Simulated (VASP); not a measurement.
# Zr2Au (I4/mmm) in VASP: atomic charges with r2SCAN

Aim: the atomic charges of Zr2Au with r2SCAN.

Everything below comes from runs of VASP 6.6.1. Logs are shortened: lines on timing, memory, paths and dates and some standing lists are left out, and cuts for length are marked.

**1. The structure**

The structure is tetragonal, space group I4/mmm (No. 139). The conventional cell has a = 3.272 Å, b = 3.272 Å, c = 11.500 Å, α = 90.00°, β = 90.00°, γ = 90.00°. Au (site symmetry 4/mmm) is surrounded by 8 Zr at 2.96 Å and 4 Au at 3.27 Å. Zr (site symmetry 4mm) is surrounded by 4 Au at 2.96 Å and 8 Zr at 3.10 to 3.27 Å.

**2. Atomic charges, r2SCAN, spin-orbit coupling, no magnetisation**

Contents of INCAR:

```
  ALGO = Normal
  EDIFF = 1E-6
  ENCUT = 520
  GGA_COMPAT = False
  ISIF = 2
  ISMEAR = 1
  LASPH = True
  LCHARG = False
  LMAXMIX = 4
  LMIXTAU = True
  LORBIT = 11
  LREAL = False
  LSORBIT = True
  LWAVE = False
  MAGMOM = 0 0 0 0 0 0 0 0 0
  METAGGA = R2SCAN
  NELM = 100
  PREC = Accurate
  SIGMA = 0.2
```

Contents of KPOINTS:

```
k-points
0
Gamma
  3 3 3
```

Contents of POSCAR:

```
Zr2Au
1.0
   -1.6360000000      1.6360000000      5.7500000000
    1.6360000000     -1.6360000000      5.7500000000
    1.6360000000      1.6360000000     -5.7500000000
Au Zr
1 2
Direct
    0.0000000000      0.0000000000      0.0000000000
    0.6600000000      0.6600000000      0.0000000000
    0.3400000000      0.3400000000      0.0000000000
```

Potentials or basis: VASP PAW PBE potentials, release 64 (Au, Zr_sv).

The run is started by

```sh
cat potpaw_PBE.64/Au/POTCAR potpaw_PBE.64/Zr_sv/POTCAR > POTCAR
mpirun -np 1 vasp_ncl > vasp.out
```

OUTCAR:

```text
EDIFF = 1E-6
   ENCUT = 520
   ISIF = 2
   ISMEAR = 1
   LASPH = True
   LORBIT = 11
   LREAL = False
   LSORBIT = True
   METAGGA = R2SCAN
   NELM = 100
   PREC = Accurate

 ion  position               nearest neighbor table
   1  0.000  0.000  0.000-   2 2.96   2 2.96   2 2.96   3 2.96   2 2.96   3 2.96   3 2.96   3 2.96

   2  0.660  0.660  0.000-   1 2.96   1 2.96   1 2.96   1 2.96   3 3.10   3 3.10   3 3.10   3 3.10
                             3 3.68
   3  0.340  0.340  0.000-   1 2.96   1 2.96   1 2.96   1 2.96   2 3.10   2 3.10   2 3.10   2 3.10
                             2 3.68

  LATTYP: Found a body centered tetragonal cell.
 ALAT       =     3.2720000000
 C/A-ratio  =     3.5146699267

  Lattice vectors:

 A1 = (  -1.6360000000,   1.6360000000,   5.7500000000)
 A2 = (   1.6360000000,  -1.6360000000,   5.7500000000)
 A3 = (   1.6360000000,   1.6360000000,  -5.7500000000)

Analysis of symmetry for initial positions (statically):
=====================================================================
 Subroutine PRICEL returns:
 Original cell was already a primitive cell.

 Routine SETGRP: Setting up the symmetry group for a
 body centered tetragonal supercell.

 Subroutine GETGRP returns: Found 16 space group operations
 (whereof 16 operations were pure point group operations)
 out of a pool of 16 trial point group operations.

The static configuration has the point symmetry D_4h.

Analysis of symmetry for dynamics (positions and initial velocities):
=====================================================================
 Subroutine PRICEL returns:
 Original cell was already a primitive cell.

 Routine SETGRP: Setting up the symmetry group for a
 body centered tetragonal supercell.

 Subroutine GETGRP returns: Found 16 space group operations
 (whereof 16 operations were pure point group operations)
 out of a pool of 16 trial point group operations.

The dynamic configuration has the point symmetry D_4h.

Analysis of structural, dynamic, and magnetic symmetry:
=====================================================================
 Subroutine PRICEL returns:
[... 427 lines left out ...]
  -------------------------------------------------------------------------------------
  Total        1.0642809      1.0642809      1.7241677      0.0000000      0.0000000      0.0000000
  in kB       27.6995311     27.6995311     44.8740896      0.0000000      0.0000000      0.0000000
  external PRESSURE =      33.4243840 kB  Pullay stress =       0.0000000 kB

 VOLUME and BASIS-vectors are now :
 -----------------------------------------------------------------------------
  energy-cutoff  :      520.00
  volume of cell :       61.56
      direct lattice vectors                 reciprocal lattice vectors
    -1.636000000  1.636000000  5.750000000     0.000000000  0.305623472  0.086956522
     1.636000000 -1.636000000  5.750000000     0.305623472  0.000000000  0.086956522
     1.636000000  1.636000000 -5.750000000     0.305623472  0.305623472  0.000000000

 POSITION                                       TOTAL-FORCE (eV/Angst)
 -----------------------------------------------------------------------------------
      0.00000      0.00000      0.00000         0.000000      0.000000      0.000000
      0.00000      0.00000      7.59000        -0.000000     -0.000000      0.063147
      0.00000      0.00000      3.91000         0.000000      0.000000     -0.063147
 -----------------------------------------------------------------------------------
    total drift:                                0.000000     -0.000000      0.000000

  FREE ENERGIE OF THE ION-ELECTRON SYSTEM (eV)
  ---------------------------------------------------
  free  energy   TOTEN  =       -97.8113504092 eV

  energy  without entropy=      -97.8197643610  energy(sigma->0) =      -97.81415506

 Spin-Orbit-Coupling matrix elements

 Ion:    1  E_soc:     -0.6587888
 l=   1
     0.0000000    -0.0459418    -0.0431003
    -0.0459418     0.0000000    -0.0459418
    -0.0431003    -0.0459418     0.0000000
 l=   2
     0.0000000    -0.0128977     0.0000000    -0.0128977    -0.0509817
    -0.0128977     0.0000000    -0.0385761    -0.0130877    -0.0136967
     0.0000000    -0.0385761     0.0000000    -0.0385761     0.0000000
    -0.0128977    -0.0130877    -0.0385761     0.0000000    -0.0136967
    -0.0509817    -0.0136967     0.0000000    -0.0136967     0.0000000
 l=   3
     0.0000000     0.0000000     0.0000000     0.0000000     0.0000000     0.0000000     0.0000000
     0.0000000     0.0000000     0.0000000     0.0000000     0.0000000     0.0000000     0.0000000
     0.0000000     0.0000000     0.0000000     0.0000000     0.0000000     0.0000000     0.0000000
     0.0000000     0.0000000     0.0000000     0.0000000     0.0000000     0.0000000     0.0000000
[... 29 lines left out ...]
 l=   2
     0.0000000    -0.0001688     0.0000000    -0.0001688    -0.0000068
    -0.0001688     0.0000000    -0.0004990    -0.0002106     0.0000769
     0.0000000    -0.0004990     0.0000000    -0.0004990     0.0000000
    -0.0001688    -0.0002106    -0.0004990     0.0000000     0.0000769
    -0.0000068     0.0000769     0.0000000     0.0000769     0.0000000
 l=   3
     0.0000000     0.0000000     0.0000000     0.0000000     0.0000000     0.0000000     0.0000000
     0.0000000     0.0000000     0.0000000     0.0000000     0.0000000     0.0000000     0.0000000
     0.0000000     0.0000000     0.0000000     0.0000000     0.0000000     0.0000000     0.0000000
     0.0000000     0.0000000     0.0000000     0.0000000     0.0000000     0.0000000     0.0000000
     0.0000000     0.0000000     0.0000000     0.0000000     0.0000000     0.0000000     0.0000000
     0.0000000     0.0000000     0.0000000     0.0000000     0.0000000     0.0000000     0.0000000
     0.0000000     0.0000000     0.0000000     0.0000000     0.0000000     0.0000000     0.0000000

 total charge

# of ion       s       p       d       tot
------------------------------------------
    1        0.758   0.450   8.629   9.838
    2        2.210   5.980   1.567   9.756
    3        2.210   5.980   1.567   9.756
--------------------------------------------------
tot          5.178  12.409  11.764  29.351

 magnetization (x)

# of ion       s       p       d       tot
------------------------------------------
    1       -0.000   0.000   0.000  -0.000
    2        0.000   0.000   0.000   0.000
    3        0.000   0.000   0.000   0.000
--------------------------------------------------
tot          0.000   0.000   0.000   0.000

 magnetization (y)

# of ion       s       p       d       tot
------------------------------------------
    1        0.000  -0.000   0.000   0.000
    2       -0.000  -0.000   0.000  -0.000
    3       -0.000  -0.000   0.000  -0.000
--------------------------------------------------
tot         -0.000  -0.000   0.000  -0.000

 magnetization (z)

# of ion       s       p       d       tot
------------------------------------------
    1       -0.000   0.000   0.000   0.000
    2        0.000   0.000   0.000   0.000
    3        0.000   0.000   0.000   0.000
--------------------------------------------------
tot         -0.000   0.000   0.000   0.000
```

OSZICAR:

```text
N       E                     dE             d eps       ncg     rms          rms(c)
DAV:   1     0.272353535375E+03    0.27235E+03   -0.19165E+04   504   0.171E+03
DAV:   2    -0.832137451186E+02   -0.35557E+03   -0.34873E+03   580   0.481E+02
DAV:   3    -0.112996289904E+03   -0.29783E+02   -0.29335E+02   852   0.102E+02
DAV:   4    -0.116057543060E+03   -0.30613E+01   -0.30476E+01   750   0.291E+01
DAV:   5    -0.116235117313E+03   -0.17757E+00   -0.17751E+00   750   0.598E+00    0.219E+01
DAV:   6    -0.955693528746E+02    0.20666E+02   -0.27862E+01   712   0.405E+01    0.111E+01
DAV:   7    -0.976951116084E+02   -0.21258E+01   -0.65417E+00   592   0.164E+01    0.402E+00
DAV:   8    -0.976292221414E+02    0.65889E-01   -0.93931E-01   656   0.664E+00    0.185E+00
DAV:   9    -0.977898032130E+02   -0.16058E+00   -0.22056E-01   556   0.401E+00    0.134E+00
DAV:  10    -0.978035448570E+02   -0.13742E-01   -0.53865E-02   648   0.179E+00    0.765E-01
DAV:  11    -0.977998152015E+02    0.37297E-02   -0.10475E-02   588   0.842E-01    0.217E-01
DAV:  12    -0.978099913939E+02   -0.10176E-01   -0.16437E-02   538   0.112E+00    0.115E-01
DAV:  13    -0.978111594841E+02   -0.11681E-02   -0.26103E-03   560   0.437E-01    0.600E-02
DAV:  14    -0.978111439483E+02    0.15536E-04   -0.64438E-04   582   0.231E-01    0.238E-02
DAV:  15    -0.978113353984E+02   -0.19145E-03   -0.10698E-04   600   0.880E-02    0.852E-03
DAV:  16    -0.978113477703E+02   -0.12372E-04   -0.29125E-05   588   0.461E-02    0.346E-03
DAV:  17    -0.978113506777E+02   -0.29074E-05   -0.27943E-06   542   0.132E-02    0.166E-03
DAV:  18    -0.978113504092E+02    0.26844E-06   -0.10538E-06   392   0.895E-03
   1 F= -.97811350E+02 E0= -.97814155E+02  d E =0.841395E-02  mag=    -0.0000     0.0000     0.0000
```

Wall time 16 min (1 thread of Intel Xeon Platinum 8175M at 2.50GHz (Skylake/Cascade Lake), shared host); peak memory 0.92 GiB.

The run converged, but some of its settings lie outside the range that counts as converged (typed here: k = 3 × 3 × 3), so its numbers aren't taken as properties of the crystal.

Results:

| Quantity | Value |
| --- | --- |
| Free energy | -97.8114 eV |
| Pressure | 3.3 GPa |
| Largest force | 0.063 eV/Å |
| Valence electrons inside the program's atomic spheres | Au 9.84; Zr 9.76 |

Caveat: the k mesh is coarse (spacing up to 0.91 Å⁻¹), so the values aren't converged; the PAW data sets were made with another functional, which shifts forces and pressure a little.
